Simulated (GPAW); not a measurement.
# BeSe (F-43m) in GPAW: convergence with smearing width (eV)

Aim: find how far smearing width (eV) must go before the results for BeSe settle, at LDA. This setting moves, with any that are tied to it; all else stays.

All numbers are computed with GPAW 26.7.0; they aren't measurements. Logs are shortened: lines on timing, memory, paths and dates and some standing lists are left out, and cuts for length are marked. The log counts tension as positive stress, the text compression.

## 1. The crystal as given

The structure is cubic, space group F-43m (No. 216). Conventional cell: a = 5.070 Å, b = 5.070 Å, c = 5.070 Å, α = 90.00°, β = 90.00°, γ = 90.00°. Se (site symmetry -43m) has 4 Be at 2.20 Å as nearest neighbours. Around Be (site symmetry -43m) lie 4 Se at 2.20 Å.

## 2. With smearing width (eV) 0.4

The input, run.py:

```python
import json
import numpy as np
import spglib
from ase import Atoms
from ase.constraints import FixSymmetry
from ase.filters import FrechetCellFilter
from ase.io import write
from ase.optimize import BFGS
from ase.stress import full_3x3_to_voigt_6_stress, voigt_6_to_full_3x3_strain, voigt_6_to_full_3x3_stress
from ase.units import GPa
from gpaw import GPAW, PW, setup_paths

setup_paths.insert(0, '.')

atoms = Atoms(['Se', 'Be'],
              cell=[[0.0, 2.535, 2.535],
                    [2.535, 0.0, 2.535],
                    [2.535, 2.535, 0.0]],
              scaled_positions=[[0.75, 0.75, 0.75],
                                [0.0, 0.0, 0.0]],
              pbc=True)

calc = GPAW(mode=PW(600),
            xc='LDA',
            kpts={'size': (7, 7, 7), 'gamma': True},
            occupations={'name': 'fermi-dirac', 'width': 0.4},
            nbands=11,
            convergence={'density': 1e-06, 'eigenstates': 1e-09},
            maxiter=150,
            txt='gpaw.txt')
atoms.calc = calc
atoms.set_constraint(FixSymmetry(atoms))
BFGS(FrechetCellFilter(atoms), trajectory='relax.traj', logfile='-').run(fmax=0.005, steps=40)
atoms.set_constraint()
energy = atoms.get_potential_energy()
forces = atoms.get_forces()
stress = atoms.get_stress()
calc.write('gs.gpw')
write('result.traj', atoms)
print('Cell:', atoms.cell.cellpar().round(4))
print(atoms.get_scaled_positions().round(5))

gpts = tuple(int(n) for n in calc.get_number_of_grid_points())
cell = atoms.cell[:].T
dataset = spglib.get_symmetry((atoms.cell[:], atoms.get_scaled_positions(), atoms.numbers), symprec=1e-4)
rotations = [cell @ w @ np.linalg.inv(cell) for w in dataset['rotations']]
strains, clamped, relaxed = [], [], []
for v in [0, 3]:
    for e in (-0.005, 0.005):
        voigt = np.zeros(6)
        voigt[v] = e
        F = voigt_6_to_full_3x3_strain(voigt)
        a = atoms.copy()
        a.set_cell(atoms.cell[:] @ F, scale_atoms=True)
        c = GPAW(mode=PW(600),
                 xc='LDA',
                 kpts={'size': (7, 7, 7), 'gamma': True},
                 occupations={'name': 'fermi-dirac', 'width': 0.4},
                 nbands=11,
                 convergence={'density': 1e-06, 'eigenstates': 1e-09},
                 maxiter=150,
                 gpts=gpts,
                 txt=f'strain-{v}{e:+.3f}.txt')
        a.calc = c
        s0 = s1 = a.get_stress() - stress
        BFGS(a, logfile=None).run(fmax=0.003, steps=25)
        s1 = a.get_stress() - stress
        print(v, e, 'clamped', (s0 / GPa).round(3), 'relaxed', (s1 / GPa).round(3), flush=True)
        for R in rotations:  # images under the point group
            eps = R @ (F - np.eye(3)) @ R.T
            strains.append(full_3x3_to_voigt_6_stress(eps) * [1, 1, 1, 2, 2, 2])
            for s, rows in ((s0, clamped), (s1, relaxed)):
                rows.append(full_3x3_to_voigt_6_stress(R @ voigt_6_to_full_3x3_stress(s) @ R.T))

C0, C = (np.linalg.lstsq(np.array(strains), np.array(s), rcond=None)[0].T / GPa for s in (clamped, relaxed))
print('Clamped-ion Cij (GPa):')
print(C0.round(1))
print('Relaxed-ion Cij (GPa):')
print(C.round(1))
json.dump({'clamped': C0.tolist(), 'relaxed': C.tolist()}, open('elastic.json', 'w'))
```

Potentials or basis: PAW data sets generated in the run's folder for this functional, pw.

Launch:

```bash
gpaw-setup -f LDA Be Se
OMP_NUM_THREADS=1 python run.py
```

Run time: 2.2 min. Hardware: 1 thread of Arm Neoverse V1, shared host; peak memory 0.23 GiB.

Results:

- Free energy: -10.0325 eV
- Relaxed volume: 16.41 Å³/atom
- Relaxed cell: a = 3.594 Å, b = 3.594 Å, c = 3.594 Å, α = 60.00°, β = 60.00°, γ = 60.00°
- Space group after relaxing (to 0.05 Å): F-43m (No. 216)
- Pressure after relaxing: 0.0 GPa
- Band gap on the k mesh: 2.54 eV, indirect (least direct gap 4.45 eV)
- Elastic constants C11, C12, C44: 138, 58, 70 GPa
- Voigt bulk modulus: 84 GPa
- Bulk modulus (Hill): 84 GPa
- Shear modulus (Hill): 56 GPa
- Young's modulus: 137 GPa
- Poisson's ratio (from the elastic constants): 0.23

## 3. With smearing width (eV) 0.25

run.py, as its differences from that of step 2:

```diff
@@ -25,3 +25,3 @@
             kpts={'size': (7, 7, 7), 'gamma': True},
-            occupations={'name': 'fermi-dirac', 'width': 0.4},
+            occupations={'name': 'fermi-dirac', 'width': 0.25},
             nbands=11,
@@ -57,3 +57,3 @@
                  kpts={'size': (7, 7, 7), 'gamma': True},
-                 occupations={'name': 'fermi-dirac', 'width': 0.4},
+                 occupations={'name': 'fermi-dirac', 'width': 0.25},
                  nbands=11,
```

Potentials or basis: PAW data sets generated in the run's folder for this functional, pw.

Launch:

```bash
gpaw-setup -f LDA Be Se
OMP_NUM_THREADS=1 python run.py
```

Run time: 2.1 min. Hardware: 1 thread of Arm Neoverse V1, shared host; peak memory 0.23 GiB.

Results (log left out):

```
Free energy                                  : -10.0287 eV
Relaxed volume                               : 16.41 Å³/atom
Relaxed cell                                 : a = 3.594 Å, b = 3.594 Å, c = 3.594 Å, α = 60.00°, β = 60.00°, γ = 60.00°
Space group after relaxing (to 0.05 Å)       : F-43m (No. 216)
Pressure after relaxing                      : 0.0 GPa
Band gap on the k mesh                       : 2.54 eV, indirect (least direct gap 4.45 eV)
Elastic constants C11, C12, C44              : 139, 57, 71 GPa
Voigt bulk modulus                           : 84 GPa
Bulk modulus (Hill)                          : 84 GPa
Shear modulus (Hill)                         : 57 GPa
Young's modulus                              : 139 GPa
Poisson's ratio (from the elastic constants) : 0.23
```

## 4. With smearing width (eV) 0.15

run.py, as its differences from that of step 3:

```diff
@@ -25,3 +25,3 @@
             kpts={'size': (7, 7, 7), 'gamma': True},
-            occupations={'name': 'fermi-dirac', 'width': 0.25},
+            occupations={'name': 'fermi-dirac', 'width': 0.15},
             nbands=11,
@@ -57,3 +57,3 @@
                  kpts={'size': (7, 7, 7), 'gamma': True},
-                 occupations={'name': 'fermi-dirac', 'width': 0.25},
+                 occupations={'name': 'fermi-dirac', 'width': 0.15},
                  nbands=11,
```

Launch:

```bash
gpaw-setup -f LDA Be Se
OMP_NUM_THREADS=1 python run.py
```

Run time: 2.2 min. Hardware: 1 thread of Arm Neoverse V1, shared host; peak memory 0.23 GiB.

The run converged. Its results:

```yaml
Free_energy: -10.0285 eV
Relaxed_volume: 16.41 Å³/atom
Relaxed_cell: a = 3.594 Å, b = 3.594 Å, c = 3.594 Å, α = 60.00°, β = 60.00°, γ = 60.00°
Space_group_after_relaxing_to_0.05_Å: F-43m (No. 216)
Pressure_after_relaxing: 0.0 GPa
Band_gap_on_the_k_mesh: 2.54 eV, indirect (least direct gap 4.45 eV)
Elastic_constants_C11_C12_C44: 139, 57, 71 GPa
Voigt_bulk_modulus: 84 GPa
Bulk_modulus_Hill: 84 GPa
Shear_modulus_Hill: 57 GPa
Young's_modulus: 139 GPa
Poisson's_ratio_from_the_elastic_constants: 0.22
```

## 5. With smearing width (eV) 0.1

run.py, as its differences from that of step 4:

```diff
@@ -25,3 +25,3 @@
             kpts={'size': (7, 7, 7), 'gamma': True},
-            occupations={'name': 'fermi-dirac', 'width': 0.15},
+            occupations={'name': 'fermi-dirac', 'width': 0.1},
             nbands=11,
@@ -57,3 +57,3 @@
                  kpts={'size': (7, 7, 7), 'gamma': True},
-                 occupations={'name': 'fermi-dirac', 'width': 0.15},
+                 occupations={'name': 'fermi-dirac', 'width': 0.1},
                  nbands=11,
```

Launch:

```bash
gpaw-setup -f LDA Be Se
OMP_NUM_THREADS=1 python run.py
```

It took 2.1 min on 1 thread of Arm Neoverse V1, shared host; peak memory 0.23 GiB.

Results (log left out):

```yaml
Free_energy: -10.0285 eV
Relaxed_volume: 16.41 Å³/atom
Relaxed_cell: a = 3.594 Å, b = 3.594 Å, c = 3.594 Å, α = 60.00°, β = 60.00°, γ = 60.00°
Space_group_after_relaxing_to_0.05_Å: F-43m (No. 216)
Pressure_after_relaxing: 0.0 GPa
Band_gap_on_the_k_mesh: 2.54 eV, indirect (least direct gap 4.45 eV)
Elastic_constants_C11_C12_C44: 139, 57, 71 GPa
Voigt_bulk_modulus: 84 GPa
Bulk_modulus_Hill: 84 GPa
Shear_modulus_Hill: 57 GPa
Young's_modulus: 139 GPa
Poisson's_ratio_from_the_elastic_constants: 0.22
```

## 6. With smearing width (eV) 0.05

run.py, as its differences from that of step 5:

```diff
@@ -25,3 +25,3 @@
             kpts={'size': (7, 7, 7), 'gamma': True},
-            occupations={'name': 'fermi-dirac', 'width': 0.1},
+            occupations={'name': 'fermi-dirac', 'width': 0.05},
             nbands=11,
@@ -57,3 +57,3 @@
                  kpts={'size': (7, 7, 7), 'gamma': True},
-                 occupations={'name': 'fermi-dirac', 'width': 0.1},
+                 occupations={'name': 'fermi-dirac', 'width': 0.05},
                  nbands=11,
```

Potentials or basis: PAW data sets generated in the run's folder for this functional, pw.

Launch:

```bash
gpaw-setup -f LDA Be Se
OMP_NUM_THREADS=1 python run.py
```

Run time: 2.2 min. Hardware: 1 thread of Arm Neoverse V1, shared host; peak memory 0.23 GiB.

The run converged. Its results:

```yaml
Free_energy: -10.0285 eV
Relaxed_volume: 16.41 Å³/atom
Relaxed_cell: a = 3.594 Å, b = 3.594 Å, c = 3.594 Å, α = 60.00°, β = 60.00°, γ = 60.00°
Space_group_after_relaxing_to_0.05_Å: F-43m (No. 216)
Pressure_after_relaxing: 0.0 GPa
Band_gap_on_the_k_mesh: 2.54 eV, indirect (least direct gap 4.45 eV)
Elastic_constants_C11_C12_C44: 139, 57, 71 GPa
Voigt_bulk_modulus: 84 GPa
Bulk_modulus_Hill: 84 GPa
Shear_modulus_Hill: 57 GPa
Young's_modulus: 139 GPa
Poisson's_ratio_from_the_elastic_constants: 0.22
```

## 7. With smearing width (eV) 0.02

run.py, as its differences from that of step 6:

```diff
@@ -25,3 +25,3 @@
             kpts={'size': (7, 7, 7), 'gamma': True},
-            occupations={'name': 'fermi-dirac', 'width': 0.05},
+            occupations={'name': 'fermi-dirac', 'width': 0.02},
             nbands=11,
@@ -57,3 +57,3 @@
                  kpts={'size': (7, 7, 7), 'gamma': True},
-                 occupations={'name': 'fermi-dirac', 'width': 0.05},
+                 occupations={'name': 'fermi-dirac', 'width': 0.02},
                  nbands=11,
```

Potentials or basis: PAW data sets generated in the run's folder for this functional, pw.

Launch:

```bash
gpaw-setup -f LDA Be Se
OMP_NUM_THREADS=1 python run.py
```

gpaw.txt:

```text
__  _  _
 | _ |_)|_||  |
 |__||  | ||/\| - 26.7.0

Input parameters:
  mode=PW(ecut=600.0),
  convergence={'density': 1e-06, 'eigenstates': 1e-09},
  kpts=MonkhorstPack(size=(7, 7, 7), gamma=True),
  maxiter=150,
  nbands=11,
  occupations=Occupations(name='fermi-dirac', width=0.02),
  xc=XC(name='LDA')

Diagonalizing LCAO Hamiltonian
Converting LCAO to pw mode

                   Se

       Be

Atoms  # Å, Bohr magnetons
|   | symbol |        x |        y |        z |    initial magnetic moments |
|---|--------|----------|----------|----------|-----------------------------|
| 0 |     Se | 3.802500 | 3.802500 | 3.802500 | ( 0.0000,  0.0000,  0.0000) |
| 1 |     Be | 0.000000 | 0.000000 | 0.000000 | ( 0.0000,  0.0000,  0.0000) |

Unit cell  # Å
| periodic |        x |        y |        z |  lengths |    angles |
|----------|----------|----------|----------|----------|-----------|
|      yes | 0.000000 | 2.535000 | 2.535000 | 3.585031 | 60.000000 |
|      yes | 2.535000 | 0.000000 | 2.535000 | 3.585031 | 60.000000 |
|      yes | 2.535000 | 2.535000 | 0.000000 | 3.585031 | 60.000000 |

Number of symmetries: 24
Symmetry operations  # r_c * U_cc + t_c -> r_c
|    | kind |            matrix            |
|----|------|------------------------------|
|  0 |  E   |  1, 0, 0,  0, 1, 0,  0, 0, 1 |
|  1 |  σ   |  1, 0, 0,  0, 0, 1,  0, 1, 0 |
|  2 |  σ   |  1, 0,-1,  0, 1,-1,  0, 0,-1 |
|  3 |  C3  |  1, 0,-1,  0, 0,-1,  0, 1,-1 |
|  4 |  C3  |  1,-1, 0,  0,-1, 1,  0,-1, 0 |
|  5 |  σ   |  1,-1, 0,  0,-1, 0,  0,-1, 1 |
|  6 |  σ   |  0, 1, 0,  1, 0, 0,  0, 0, 1 |
|  7 |  C3  |  0, 1, 0,  0, 0, 1,  1, 0, 0 |
|  8 |  C2  |  0, 1,-1,  1, 0,-1,  0, 0,-1 |
[... 146 lines left out ...]
SCF iterations
|iter     | |      energy | eigst |  dens |
|---------|-|-------------|-------|-------|
|iter:   1| |  -10.192880 | -0.24 |       |
[... 303 lines left out ...]
|---------|----------|----------|
| 0.00000 | -0.00000 | -0.00000 |  # Se   0
| 0.00000 | -0.00000 | -0.00000 |  # Be   1

Interpolating wave functions to new cell

                   Se

       Be

Atoms  # Å, Bohr magnetons
|   | symbol |         x |        y |         z |    initial magnetic moments |
|---|--------|-----------|----------|-----------|-----------------------------|
| 0 |     Se |  3.812024 | 3.812024 |  3.812024 | ( 0.0000,  0.0000,  0.0000) |
| 1 |     Be | -0.000000 | 0.000000 | -0.000000 | ( 0.0000,  0.0000,  0.0000) |

Unit cell  # Å
| periodic |        x |        y |         z |  lengths |    angles |
|----------|----------|----------|-----------|----------|-----------|
|      yes | 0.000000 | 2.541349 |  2.541349 | 3.594011 | 60.000000 |
|      yes | 2.541349 | 0.000000 |  2.541349 | 3.594011 | 60.000000 |
|      yes | 2.541349 | 2.541349 | -0.000000 | 3.594011 | 60.000000 |

Number of symmetries: 24
Symmetry operations  # r_c * U_cc + t_c -> r_c
|    | kind |            matrix            |
|----|------|------------------------------|
|  0 |  E   |  1, 0, 0,  0, 1, 0,  0, 0, 1 |
|  1 |  σ   |  1, 0, 0,  0, 0, 1,  0, 1, 0 |
|  2 |  σ   |  1, 0,-1,  0, 1,-1,  0, 0,-1 |
|  3 |  C3  |  1, 0,-1,  0, 0,-1,  0, 1,-1 |
|  4 |  C3  |  1,-1, 0,  0,-1, 1,  0,-1, 0 |
|  5 |  σ   |  1,-1, 0,  0,-1, 0,  0,-1, 1 |
|  6 |  σ   |  0, 1, 0,  1, 0, 0,  0, 0, 1 |
|  7 |  C3  |  0, 1, 0,  0, 0, 1,  1, 0, 0 |
|  8 |  C2  |  0, 1,-1,  1, 0,-1,  0, 0,-1 |
[... 146 lines left out ...]
SCF iterations
|iter     | |      energy | eigst |  dens |
|---------|-|-------------|-------|-------|
|iter:   1| |  -10.029744 | -2.93 |       |
|iter:   2| |  -10.029538 | -5.32 | -2.24 |
|iter:   3| |  -10.028535c| -4.31 | -2.29 |
|iter:   4| |  -10.028507c| -5.41 | -3.07 |
|iter:   5| |  -10.028504c| -6.25 | -3.50 |
|iter:   6| |  -10.028504c| -7.73 | -4.20 |
|iter:   7| |  -10.028504c| -9.30c| -5.22 |
|iter:   8| |  -10.028504c| -9.52c| -5.81 |
|iter:   9| |  -10.028504c|-10.40c| -6.62c|

Converged in 9 steps
Energy contributions relative to reference atoms: (reference = -66410.362083)

Energy contributions:
  Kinetic:          16.577797
  Coulomb:         -14.924123
  Zero:              0.009478
  External:          0.000000
  Xc:              -11.691655
  Entropy:          -0.000000
  Spinorbit:         0.000000
  ----------------------------
  Free energy:     -10.028504
  Extrapolated:    -10.028504
[... 26 lines left out ...]
Stress tensor  # eV/Ang^3
|         x |         y |         z |
|-----------|-----------|-----------|
| -0.000022 |  0.000000 |  0.000000 |
|  0.000000 | -0.000022 |  0.000000 |
|  0.000000 |  0.000000 | -0.000022 |

Forces  # eV/Ang
|        x |       y |       z |
|----------|---------|---------|
| -0.00000 | 0.00000 | 0.00000 |  # Se   0
|  0.00000 | 0.00000 | 0.00000 |  # Be   1

# Writing to gs.gpw (mode='')
```

strain-0-0.005.txt:

```text
SCF iterations
|iter     | |      energy | eigst |  dens |
|---------|-|-------------|-------|-------|
|iter:   1| |  -10.191426 | -0.24 |       |
|iter:   2| |  -10.172199 | -2.48 | -0.94 |
|iter:   3| |  -10.031896 | -2.35 | -0.97 |
|iter:   4| |  -10.028163 | -3.28 | -1.59 |
|iter:   5| |  -10.028113c| -4.53 | -2.25 |
[... 44 lines left out ...]
Direct gap: 4.464 eV
Transition at: (s=0, k=0, n=3, [0.00, 0.00, 0.00])

Stress tensor  # eV/Ang^3
|         x |         y |         z |
|-----------|-----------|-----------|
| -0.004384 | -0.000000 | -0.000000 |
| -0.000000 | -0.001839 |  0.000000 |
| -0.000000 |  0.000000 | -0.001839 |

Forces  # eV/Ang
|       x |       y |       z |
|---------|---------|---------|
| 0.00000 | 0.00000 | 0.00000 |  # Se   0
| 0.00000 | 0.00000 | 0.00000 |  # Be   1
```

Wall time 2.3 min (1 thread of Arm Neoverse V1, shared host); peak memory 0.19 GiB.

What came out:

| Quantity | Value |
| --- | --- |
| Free energy | -10.0285 eV |
| Relaxed volume | 16.41 Å³/atom |
| Relaxed cell | a = 3.594 Å, b = 3.594 Å, c = 3.594 Å, α = 60.00°, β = 60.00°, γ = 60.00° |
| Space group after relaxing (to 0.05 Å) | F-43m (No. 216) |
| Pressure after relaxing | 0.0 GPa |
| Band gap on the k mesh | 2.54 eV, indirect (least direct gap 4.45 eV) |
| Elastic constants C11, C12, C44 | 139, 57, 71 GPa |
| Voigt bulk modulus | 84 GPa |
| Bulk modulus (Hill) | 84 GPa |
| Shear modulus (Hill) | 57 GPa |
| Young's modulus | 139 GPa |
| Poisson's ratio (from the elastic constants) | 0.22 |

## 8. The series at a glance

```
smearing width (eV)  energy less the tightest run, at zero smearing (meV/atom)  SCF cycles  CPU time (s)  peak memory (GiB)
                0.4                                                       3.69          11           130               0.23
               0.25                                                       0.26          11           130               0.23
               0.15                                                       0.01          11           130               0.23
                0.1                                                       0.00          11           130               0.23
               0.05                                                       0.00          11           130               0.23
               0.02                                                       0.00          11           140               0.19
```

Against the tightest run, the energy stays within 1 meV/atom from 0.25 on. The tightest run that finished is the yardstick and may itself not be fully converged.

Caveats: the cutoff is short for stress and forces, so pressures can be off by a GPa or more; the density grid can change from cell to cell, which puts small steps into energies and stress; an odd mesh through Γ misses points on the zone boundary, where band edges often lie.
